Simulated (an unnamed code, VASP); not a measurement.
# Cross-check of Si53SbC54 (Sb_Si) between VASP and the unnamed code

One calculation is typed for both programs; each brings its own data sets. How far apart do they land? Of the first pair: The structure shown is the start of the unnamed-code relaxation below; VASP solves that cell, so the two are compared at the walk's first step.

Calculated with the unnamed code; plane waves, with VASP 6.6.1 beside it; r2SCAN.

### 1. The starting structure

The cell holds 108 atoms: 53 Si, 54 C and 1 Sb. Cell: a = 9.236 Å, b = 9.236 Å, c = 15.108 Å, α = 90.0°, β = 90.0°, γ = 120.0°. It derives from SiC (SiC (P6_3mc)). Nearest the centre at fractional (0.667, 0.667, 0.500): Sb108 at 0.05 Å, C106 at 1.85 Å, C103 at 1.89 Å, C88 at 1.90 Å, C82 at 1.91 Å, Si29 at 3.05 Å, Si47 at 3.06 Å, Si35 at 3.08 Å.

### 2. The unnamed code: relaxation, r2SCAN

The unnamed code runs on its PAW soft_1 files.

The two programs are compared at the cell with which this relaxation starts, whose forces are those of its first step.

input.yaml reads:

```yaml
crystal:
  lattice:
    - [3.07866498, 0.0, 0.0]
    - [-1.53933249, 2.66620208, 0.0]
    - [0.0, 0.0, 15.1078644]
  atoms:
    - { symbol: Si, position: [0.33333333, 0.66666667, 0.8329854] }
    - { symbol: Si, position: [0.66666667, 0.33333333, 0.3329854] }
    - { symbol: Si, position: [0.66666667, 0.33333333, 0.66650102] }
    - { symbol: Si, position: [0.33333333, 0.66666667, 0.16650102] }
    - { symbol: Si, position: [0.0, 0.0, 0.49972248] }
    - { symbol: Si, position: [0.0, 0.0, 0.99972248] }
    - { symbol: C, position: [0.0, 0.0, 0.87436694] }
    - { symbol: C, position: [0.0, 0.0, 0.37436694] }
    - { symbol: C, position: [0.33333333, 0.66666667, 0.70799668] }
    - { symbol: C, position: [0.66666667, 0.33333333, 0.20799668] }
    - { symbol: C, position: [0.66666667, 0.33333333, 0.54152848] }
    - { symbol: C, position: [0.33333333, 0.66666667, 0.04152848] }
  supercell: [3, 3, 1]
  defects: [{ substitution: { at: 100, symbol: Sb } }]
basis:
  ecutwfc: 500
  xc_grid: 2
hamiltonian:
  xc: r2scan
  pseudopotentials: { kind: paw, paw: { folder: soft_1 } }
kpoints:
  mp_grid: { grid: [1, 1, 1], shift: [0.25, 0.25, 0.25] }
magnetization:
  spin_polarized: true
  initial_magnetization: 1
  spin_locking: { lock_magnetization: hard }
scf:
  occupations: { method: fixed }
  max_iter: 60
output:
  forces: true
  charged_corrections:
    epsilon: [7.09, 7.09, 7.35]
    static_epsilon: [10.43, 10.43, 10.95]
relax:
  f_tol: 0.02
  max_steps: 80
  random_displacement: { amplitude: 0.05, seed: 2391 }
checkpoint:
  write: "../q0_M1.relax.run"
  compress: false
  write_wavefunctions: true
  write_every: 100000
```

Launch:

```sh
$ dft run input.yaml --threads 4 --pin off --max-ram 15073MiB --backend cpu --events-out ev --progress --plain --runs-dir out
```

Numbers of over 12 decimals in the logs are rounded to 6 here.

Output:

```text
Warning: This run holds its total moment fixed (magnetization.spin_locking.lock_magnetization: hard) and mixes its density by anderson or broyden (scf.mixing.algorithm, typed or taken by auto). Slabs with a fixed moment have converged under broyden above another state at the same moment, at the default mixing steps and at smaller ones, and under scf.lower_state_search: standard, light or off a state that such a mixer [...]
Engine: dft, aarch64-unknown-linux-gnu
Pseudopotentials: kind: paw
Pseudopotential: Si, paw, valence charge 4, recommended cutoff 500 eV (meta_gga), soft_1/Si.paw
Pseudopotential: C, paw, valence charge 4, recommended cutoff 500 eV (meta_gga), soft_1/C.paw
Pseudopotential: Sb, paw, valence charge 15, recommended cutoff 500 eV (meta_gga), soft_1/Sb.paw
Functional definition: r2SCAN
  parameter k0 = 0.174
  parameter k1 = 0.065
  parameter a1 = 4.9479
  exchange = r2scan_x(k0 = k0, k1 = k1, a1 = a1)
  correlation = r2scan_c
Crystal: 108 atoms, lattice volume = 1116.095 Å³
Basis set: ecut = 500 eV, 28399 PW (Γ), exchange–correlation on 144×144×240 points (8 copies of the dense FFT grid, shifted against one another)
Bands: 330, of which v1, the nominal top of the filled ones, is band 222 counted from 1 (221 counted from 0)
Symmetry: 1 space group operations
k-points: 1
Non-local potential: Si, projectors of the file, l = 0: 2, l = 1: 2, l = 2: 1
Non-local potential: C, projectors of the file, l = 0: 2, l = 1: 2, l = 2: 1
Non-local potential: Sb, projectors of the file, l = 0: 2, l = 1: 2, l = 2: 2, l = 3: 1
PAW form: soft (Blöchl's): semilocal exchange-correlation on the pseudo side does not see the compensation charge
PAW frozen core: Si, regenerated for the run's functional (the file was generated under x = pbe(κ = 0.804, μ = 0.219515), c = pbe(β = 0.066725))
PAW frozen core: C, regenerated for the run's functional (the file was generated under x = pbe(κ = 0.804, μ = 0.219515), c = pbe(β = 0.066725))
PAW frozen core: Sb, regenerated for the run's functional (the file was generated under x = pbe(κ = 0.804, μ = 0.219515), c = pbe(β = 0.066725))
PAW one-centre angular grid: Si, 302 points (default); XC on 160 Gauss nodes
PAW one-centre angular grid: C, 302 points (default); XC on 219 of its mesh's 2255 points in the sphere
PAW one-centre angular grid: Sb, 590 points (default); XC on 160 Gauss nodes
Initial density: superposition of atomic densities (chi_scale 0.1, normalization cell)
Starting moments: Σ|m| = 1 μB on 108 of 108 sites
Initial wavefunctions: pseudopotential atomic-orbital guess
Functional: x = r2scan, c = r2scan; τ floored in thin density (d = 2e-4 eV/Å³)
SCF iter   1: F=—  HF=-54060.018907 eV  |F-HF|=—  |Δ(HF+E_count)|=         —  Δρ=7.25e-2 (↑7.20e-2 ↓7.25e-2)  dr2=2.89e2  dr2_τ=7.56e0  dr2_m=3.53e-3  M=1.000 μB ∫|m|=1.001 μB  β_m=1.20  ethr=3.10e-3  ⟨swp⟩=5.0  Hψ=2244  notcnv=0  defer=210
preconditioner: auto → Resta (q_TF=auto, 2.339 Å⁻¹)  ε∞=3.8  [insulator: Δε(μ)=0.100 eV  Ē_g=13.787 eV  n_scr=244 (ndim 8)  ℏωp=23.1 eV  f_vac=0.000  ε∞_Penn≈3.8]
spin=Collinear: Resta preconditioning applied to the charge; magnetization (m = ρ↑ − ρ↓) channel mixes plain (no charge-response kernel on spin).
SCF iter   2: F=—  HF=-54002.772844 eV  |F-HF|=—  |Δ(HF+E_count)|=    5.72e1  Δρ=4.20e-2 (↑4.19e-2 ↓4.20e-2)  dr2=9.44e1  dr2_τ=3.92e-1  dr2_m=5.07e-4  M=1.000 μB ∫|m|=1.097 μB  β_m=1.20  ethr=3.10e-3  ⟨swp⟩=3.0  Hψ=1123  notcnv=0  defer=212  κ⁻¹=1.0e0(r=1)
SCF iter   3: F=—  HF=-53984.956024 eV  |F-HF|=—  |Δ(HF+E_count)|=    1.78e1  Δρ=1.57e-2 (↑1.57e-2 ↓1.57e-2)  dr2=7.75e0  dr2_τ=3.46e-2  dr2_m=1.73e-4  M=1.000 μB ∫|m|=1.173 μB  β_m=1.20  ethr=3.10e-3  ⟨swp⟩=3.0  Hψ=1012  notcnv=0  defer=211  κ⁻¹=6.1e-2(r=2)
SCF iter   4: F=—  HF=-53985.684187 eV  |F-HF|=—  |Δ(HF+E_count)|=   7.28e-1  Δρ=1.04e-2 (↑1.04e-2 ↓1.04e-2)  dr2=2.73e0  dr2_τ=1.48e-2  dr2_m=8.68e-5  M=1.000 μB ∫|m|=1.163 μB  β_m=1.20  ethr=1.75e-3  ⟨swp⟩=3.0  Hψ=1006  notcnv=0  defer=213  κ⁻¹=3.6e-3(r=3)
SCF iter   5: F=—  HF=-53986.143512 eV  |F-HF|=—  |Δ(HF+E_count)|=   4.59e-1  Δρ=1.26e-3 (↑1.26e-3 ↓1.24e-3)  dr2=8.08e-2  dr2_τ=7.75e-4  dr2_m=8.26e-5  M=1.000 μB ∫|m|=1.141 μB  β_m=1.20  ethr=6.16e-4  ⟨swp⟩=3.0  Hψ=900  notcnv=0  defer=212  κ⁻¹=1.4e-4(r=4)
[...]
- { symbol: Si, position: [0.223282, 0.110498, 0.667851] }
    - { symbol: Si, position: [0.111501, 0.222830, 0.166206] }
    - { symbol: Si, position: [0.0044065, 0.00603252, 0.499314] }
    - { symbol: Si, position: [0.00101978, -0.000222544, 0.999462] }
    - { symbol: C, position: [0.0012052, -0.00108857, 0.874607] }
    - { symbol: C, position: [-0.000263604, 0.00193819, 0.374153] }
    - { symbol: C, position: [0.111868, 0.221699, 0.707933] }
    - { symbol: C, position: [0.222633, 0.111723, 0.207484] }
    - { symbol: C, position: [0.222817, 0.111141, 0.542368] }
    - { symbol: C, position: [0.111824, 0.222142, 0.041645] }
    - { symbol: Si, position: [0.112054, 0.554279, 0.833038] }
    - { symbol: Si, position: [0.221780, 0.445920, 0.332283] }
    - { symbol: Si, position: [0.222271, 0.444257, 0.666693] }
    - { symbol: Si, position: [0.111401, 0.556106, 0.166264] }
    - { symbol: Si, position: [-0.000102615, 0.334314, 0.499527] }
    - { symbol: Si, position: [0.000812399, 0.332741, 0.999582] }
    - { symbol: C, position: [0.00123249, 0.331940, 0.874431] }
    - { symbol: C, position: [-0.000425493, 0.335438, 0.374405] }
    - { symbol: C, position: [0.111815, 0.555241, 0.708150] }
    - { symbol: C, position: [0.222479, 0.445243, 0.207821] }
    - { symbol: C, position: [0.222562, 0.445135, 0.541605] }
    - { symbol: C, position: [0.111594, 0.555158, 0.041583] }
    - { symbol: Si, position: [0.112636, 0.888310, 0.834110] }
    - { symbol: Si, position: [0.222352, 0.779823, 0.332324] }
    - { symbol: Si, position: [0.222652, 0.778026, 0.667282] }
    - { symbol: Si, position: [0.112676, 0.889638, 0.164994] }
    - { symbol: Si, position: [0.00483833, 0.667535, 0.499781] }
    - { symbol: Si, position: [0.000833324, 0.665981, 0.999507] }
    - { symbol: C, position: [0.00129014, 0.665033, 0.874589] }
    - { symbol: C, position: [-0.000643676, 0.669065, 0.374414] }
    - { symbol: C, position: [0.113890, 0.889556, 0.709964] }
    - { symbol: C, position: [0.222635, 0.778747, 0.207820] }
    - { symbol: C, position: [0.222892, 0.778871, 0.542009] }
    - { symbol: C, position: [0.111918, 0.888661, 0.040898] }
    - { symbol: Si, position: [0.444798, 0.220473, 0.834123] }
    - { symbol: Si, position: [0.554957, 0.112420, 0.332328] }
    - { symbol: Si, position: [0.555670, 0.111081, 0.667323] }
    - { symbol: Si, position: [0.444638, 0.221625, 0.165013] }
    - { symbol: Si, position: [0.333355, 0.00058382, 0.499888] }
    - { symbol: Si, position: [0.334090, -0.000590329, 0.999634] }
    - { symbol: C, position: [0.334570, -0.00153298, 0.875454] }
    - { symbol: C, position: [0.332831, 0.00211275, 0.374489] }
    - { symbol: C, position: [0.444316, 0.219996, 0.710004] }
    - { symbol: C, position: [0.555793, 0.111908, 0.207814] }
    - { symbol: C, position: [0.554743, 0.110749, 0.542050] }
    - { symbol: C, position: [0.444875, 0.221641, 0.040913] }
    - { symbol: Si, position: [0.445266, 0.554224, 0.833321] }
    - { symbol: Si, position: [0.552928, 0.441728, 0.329231] }
[...]
- { symbol: Si, position: [0.778693, 0.555607, 0.165162] }
    - { symbol: Si, position: [0.666432, 0.329090, 0.499803] }
    - { symbol: Si, position: [0.667516, 0.332647, 0.999507] }
[...]
- { symbol: C, position: [0.888512, 0.445167, 0.541302] }
    - { symbol: C, position: [0.778371, 0.555147, 0.040958] }
    - { symbol: Si, position: [0.778981, 0.887922, 0.833299] }
    - { symbol: Si, position: [0.893255, 0.782054, 0.329210] }
    - { symbol: Si, position: [0.893368, 0.779107, 0.670545] }
    - { symbol: Si, position: [0.778493, 0.890097, 0.165464] }
    - { symbol: Sb, position: [0.666692, 0.667359, 0.499292] }
    - { symbol: Si, position: [0.667551, 0.666218, 0.999381] }
    - { symbol: C, position: [0.667723, 0.665390, 0.874473] }
    - { symbol: C, position: [0.666440, 0.668796, 0.362822] }
    - { symbol: C, position: [0.778608, 0.888569, 0.708026] }
    - { symbol: C, position: [0.890509, 0.779143, 0.205885] }
    - { symbol: C, position: [0.908989, 0.788796, 0.545736] }
    - { symbol: C, position: [0.778603, 0.888914, 0.041197] }
```

Wall time 8.2 min (4 threads of Arm Neoverse V1, shared host); peak memory 5.3 GiB.

### 3. VASP: single point, r2SCAN, start cell, pair 1

The same cell, functional and mesh now go to VASP, with its own data sets.

Lines of VASP's logs that name or quote its potential files are left out.

INCAR reads:

```
SYSTEM = Si53SbC54
PREC = Accurate
ENCUT = 580
EDIFF = 1E-06
NELM = 200
ISMEAR = 0
SIGMA = 0.01
LREAL = Auto
ALGO = Normal
METAGGA = R2SCAN
LASPH = .TRUE.
NBANDS = 296
ISPIN = 2
MAGMOM = 0 0 0 0 0 0 0 0 0 0 0 0 0 0 0 0 0 0 0 0 0 0 0 0 0 0 0 0 0 0 0 0 0 0 0 0 0 0 0 0 0 0 0 0 0 0 0 0 0 0 0 0 0 0 -0 0 0 0.01 0 0 0 0 0 -0 0 0 0 -0 0 0 -0 0.01 0 -0 0 0 -0 0 -0 0 0 0.01 0 0 0 0 0 0 0 0 0 0 0 -0 0 0 0 -0 0 0 -0 0 -0 0 0 0.01 0 0
LORBIT = 11
LWAVE = .FALSE.
LCHARG = .FALSE.
ISIF = 2
ISYM = 0
NUPDOWN = 1
GGA_COMPAT = .FALSE.
LMIXTAU = .TRUE.
NCORE = 2
```

POSCAR reads:

```
Si53SbC54
1.0
    9.2359949282      0.0000000000      0.0000000000
   -4.6179974641      7.9986062370      0.0000000000
    0.0000000000      0.0000000000     15.1078644027
Si C Sb
53 54 1
Direct
    0.1142977718      0.2191641829      0.8328404111
    0.2168283075      0.1111302362      0.3327833019
[... 2 atom lines left out ...]
    0.9999811890      0.0030819119      0.4970055860
[... 2 atom lines left out ...]
    0.2283149844      0.4463278844      0.3331916322
    0.2230738272      0.4447199793      0.6632236518
[... 1 atom line left out ...]
    0.0054439964      0.3376703291      0.5010151533
[... 5 atom lines left out ...]
    0.9998786731      0.6613094636      0.5004040147
[... 8 atom lines left out ...]
    0.5501593360      0.4441641324      0.3322068471
    0.5499716835      0.4408763096      0.6650909574
[... 1 atom line left out ...]
    0.3390403002      0.3340009398      0.4999181088
[... 2 atom lines left out ...]
    0.5535645270      0.7767319475      0.3298484066
    0.5534961705      0.7818550901      0.6663710192
[... 1 atom line left out ...]
    0.3358320497      0.6714819858      0.5018321450
[... 2 atom lines left out ...]
    0.8902183190      0.1102860891      0.3298824948
    0.8876669612      0.1052935943      0.6671359188
[... 1 atom line left out ...]
    0.6712406475      0.0047458268      0.5014044870
[... 2 atom lines left out ...]
    0.8834694536      0.4405445018      0.3315052258
    0.8828251318      0.4401081758      0.6666042752
[... 1 atom line left out ...]
    0.6699557641      0.3375714368      0.5020477281
[... 2 atom lines left out ...]
    0.8900947882      0.7810253205      0.3301691005
    0.8933249654      0.7838100557      0.6665008853
[... 3 atom lines left out ...]
    0.0024530693      0.0004607053      0.3773747797
[... 2 atom lines left out ...]
    0.2235472554      0.1169427488      0.5408395113
[... 5 atom lines left out ...]
    0.2261176500      0.4505172393      0.5409452178
[... 2 atom lines left out ...]
    0.9983882380      0.6708777556      0.3734625788
    0.1146951325      0.8863886770      0.7073132056
[... 1 atom line left out ...]
    0.2233054686      0.7734597524      0.5428693150
[... 3 atom lines left out ...]
    0.4498093910      0.2246452628      0.7063055185
[... 1 atom line left out ...]
    0.5580649466      0.1109675828      0.5386203359
[... 2 atom lines left out ...]
    0.3334798814      0.3373216433      0.3766513154
    0.4446109419      0.5574204890      0.7111206266
    0.5574092653      0.4470238807      0.2109915680
    0.5499618179      0.4403912251      0.5402665646
[... 2 atom lines left out ...]
    0.3331864479      0.6641217035      0.3773104423
    0.4391803747      0.8891162772      0.7076358190
    0.5572114376      0.7796814614      0.2048738933
    0.5598994526      0.7838329347      0.5416968793
[... 2 atom lines left out ...]
    0.6691151304      0.9986236352      0.3769640664
[... 2 atom lines left out ...]
    0.8950260500      0.1149647792      0.5411220793
[... 2 atom lines left out ...]
    0.6699166487      0.3376502005      0.3720682057
    0.7744754215      0.5583452751      0.7087216773
[... 1 atom line left out ...]
    0.8827272776      0.4404536110      0.5414846058
[... 2 atom lines left out ...]
    0.6724007621      0.6675865572      0.3749324093
    0.7770101705      0.8881178532      0.7047207147
    0.8891544690      0.7798053580      0.2048997077
    0.8830952411      0.7767893325      0.5419566778
[... 1 atom line left out ...]
    0.6649762546      0.6611080535      0.5010823369
```

KPOINTS reads:

```
Points of the shifted mesh
1
Reciprocal
 0.2500000000  0.2500000000  0.2500000000 1
```

Potentials, in the order of the species: Si, C and Sb (PBE family, release 64).

Launch:

```sh
$ mpirun -np 8 vasp_std
```

Output:

```text
[banner, memory and clock lines left out]
running    8 mpi-ranks, on    1 nodes
[...]
|                                                                             |
|               ----> ADVICE to this user running VASP <----                  |
|                                                                             |
|     You enforced a specific xc type in the INCAR file but a different       |
|     [... a line on the potential file left out ...]
|     I HOPE YOU KNOW WHAT YOU ARE DOING!                                     |
|                                                                             |

 LDA part: xc-table for (None), standard interpolation
 POSCAR, INCAR and KPOINTS ok, starting setup
[...]
entering main loop
       N       E                     dE             d eps       ncg     rms          rms(c)
DAV:   1     0.124247147839E+04    0.12425E+04   -0.21712E+05  1184   0.149E+03
DAV:   2    -0.104724813133E+04   -0.22897E+04   -0.21521E+04  1456   0.255E+02
DAV:   3    -0.121241699296E+04   -0.16517E+03   -0.16344E+03  1456   0.645E+01
DAV:   4    -0.121634099776E+04   -0.39240E+01   -0.39069E+01  1464   0.108E+01
[...]
DAV:  27    -0.105468716538E+04   -0.84621E-05   -0.21359E-06   816   0.356E-03    0.129E-02
DAV:  28    -0.105468716055E+04    0.48294E-05   -0.70520E-07   688   0.198E-03    0.467E-03
DAV:  29    -0.105468715998E+04    0.56483E-06   -0.37634E-07   688   0.151E-03
   1 F= -.10546872E+04 E0= -.10546872E+04  d E =-.614827E-12  mag=     1.0000
```

OUTCAR, selected parts (step 3):

```text
  FREE ENERGIE OF THE ION-ELECTRON SYSTEM (eV)
  ---------------------------------------------------
  free  energy   TOTEN  =     -1054.6871599844 eV

  energy  without entropy=    -1054.6871599844  energy(sigma->0) =    -1054.68715998

 magnetization (x)
# of ion       s       p       d       tot
------------------------------------------
    1        0.000   0.001   0.000   0.001
    2        0.001   0.001   0.000   0.003
    3        0.001   0.005   0.000   0.006
    4        0.000   0.003   0.000   0.004
    5        0.000   0.004   0.000   0.004
    6        0.000   0.001   0.000   0.001
    7        0.000   0.002   0.000   0.002
    8        0.000   0.001   0.000   0.001
    9        0.001   0.006   0.000   0.006
   10        0.000   0.002   0.000   0.002
   11        0.000   0.002   0.000   0.002
   12        0.000   0.001   0.000   0.001
   13        0.000   0.001   0.000   0.001
[...]
--------------------------------------------------
tot          0.090   0.127   0.006   0.223
```

The PAW data sets were made with PBE, which is usual practice but a small mismatch for other functionals.

### 4. Comparison

Known differences besides the potentials themselves: VASP starts from the moments at which the unnamed code ended; VASP keeps PBE cores, the unnamed code makes them for the functional; fixed occupations in the unnamed code, narrow Gaussian smearing in VASP; the data sets hold 443 valence electrons in the unnamed code (on its PAW soft_1 files) and 433 in VASP; the cutoff is 500 eV in the unnamed code and 580 eV in VASP (PREC = Accurate, projectors in real space). Total energies have different zeros and are not compared.

Forces on 7 of the 108 atoms, those with the largest forces and the largest differences (eV/Å; atoms numbered as in POSCAR):

```csv
atom,"unnamed code x, y, z","VASP x, y, z"
Si29,"-2.514, -0.498, -0.574","-2.500, -0.490, -0.565"
Si47,"-0.115, -1.892, -1.749","-0.121, -1.893, -1.731"
C82,"1.042, -4.830, 2.653","1.028, -5.227, 2.783"
C88,"-3.729, 1.414, 1.750","-3.963, 1.558, 1.845"
C103,"-1.269, 0.074, -5.191","-1.260, 0.078, -5.506"
C106,"6.464, 3.392, 1.939","6.804, 3.602, 2.087"
Sb108,"-1.925, 1.526, -1.293","-2.033, 1.568, -1.357"
```

The forces differ by 42 meV/Å r.m.s., which is 3.9 % of the r.m.s. force of 1.060 eV/Å (both taken over all components). At the cell compared the moments add up to 1.14 μB in the unnamed code and 0.25 μB in VASP, so unlike magnetic states are compared.

### 5. The unnamed code: relaxation, r2SCAN

This run makes the geometry at which the two programs are then compared.

The structure compared here is the end of the unnamed-code relaxation.

This is the run of step 2 again, met here at its other cell.

(Part 1 of 2 ends here.)

[Lines on the potential files, build, host, timing and source positions are cut from VASP's logs without a mark.]

[Logs are printed without paths, hosts, clocks, repeated set-up lines and the standing remarks that a program may print on its own settings, such as how far it seeks lower states.]

[Hosts, paths, dates, database ids (printed as entryN), source tags and the programs' standing remarks are cut or masked in the printed files.]

[VASP runs that did not converge can be left out without a line of their own.]
